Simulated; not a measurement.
A plane-wave DFT run (scalar-relativistic PAW potentials unless the input names others): input and command.

```yaml
crystal:
  lattice:
    - [0.0, 3.0390034135, 3.0390034135]
    - [3.0390034135, 0.0, 3.0390034135]
    - [3.0390034135, 3.0390034135, 0.0]
  atoms:
    - { symbol: Cu, position: [0.75, 0.75, 0.75], spin: 2.0 }
    - { symbol: I, position: [0.0, 0.0, 0.0] }
basis:
  ecutwfc: 420
kpoints:
  mp_grid: { grid: [8, 8, 8] }
hamiltonian:
  xc: pbe
scf:
  occupations: { method: gaussian, width: 0.05 }
  max_iter: 80
output:
  forces: true
  eigenvalues: true
  stress: true
```

```bash
dft run input.yaml --threads 1 --pin off --max-ram 2560MiB --backend cpu --events-out ev --progress --plain --runs-dir out
```

Problem. What will the program do with this input?

Solution. The program refuses it, because of a moment without spin polarisation (crystal.atoms[0].spin: not typed → 2.0). Without that key it is accepted.

Abridged log:
```
Error: inconsistent input (magnetization.spin_polarized): false but per-atom `spin:`, `per_species`, `initial_magnetization`, `magnetic_field`, or `spin_locking` is set
```